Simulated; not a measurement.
Crystal: LaP.

```
La P
1.0
     0.00000    3.01250    3.01250
     3.01250    0.00000    3.01250
     3.01250    3.01250    0.00000
La P
1 1
Direct
  0.00000 0.00000 0.00000
  0.50000 0.50000 0.50000
```

Program: an electronic-structure code. Alike in all runs: potentials or basis built-in PAW; no spin polarisation; cell as given.

Problem. Order these runs on this cell by their pressure, lowest first.
A. level r2SCAN; k mesh 5 × 5 × 5; cutoff (eV) 500; smearing fermi-dirac 0.05 eV; points for each segment of the path 14
B. level LDA; k mesh 8 × 8 × 8; cutoff (eV) 420; smearing gaussian 0.1 eV
C. level BLYP; k mesh 8 × 8 × 8; cutoff (eV) 420; smearing fermi-dirac 0.05 eV; points for each segment of the path 14
D. level PBEsol+U; U La f U = 6 eV; k mesh 8 × 8 × 8; cutoff (eV) 420; smearing fermi-dirac 0.05 eV; hubbard projectors ortho-atomic (the default); double counting fll (the default)

Solution. B (-3.2 GPa), D (-1.1 GPa), A (2.1 GPa), C (4.9 GPa).

Caveats: the PAW data sets come from PBE, with cores solved anew for the run's functional, which leaves a small shift of forces and pressure; the magnetic or orbital state may not be the lowest (some runs); U without spin polarisation on a metal has little footing (some runs); the U is typed as a test and isn't derived for this compound (some runs); the density of states is complete only up to the lowest level of the last band computed (some runs).

Not every run made on this cell is shown here.

Timing: 4 timed runs behind this (inputs of 2 atoms) needed 2 to 3.4 s of wall time each, on 1 to 2 threads of various Arm Neoverse and Intel Xeon processors. For example: LDA single point, 2 s on one thread; BLYP band structure, 2.3 s on 2 threads; r2SCAN band structure, 3.4 s on 2 threads. This isn't a like-for-like benchmark. The hosts were shared with other jobs. The program was a development build.
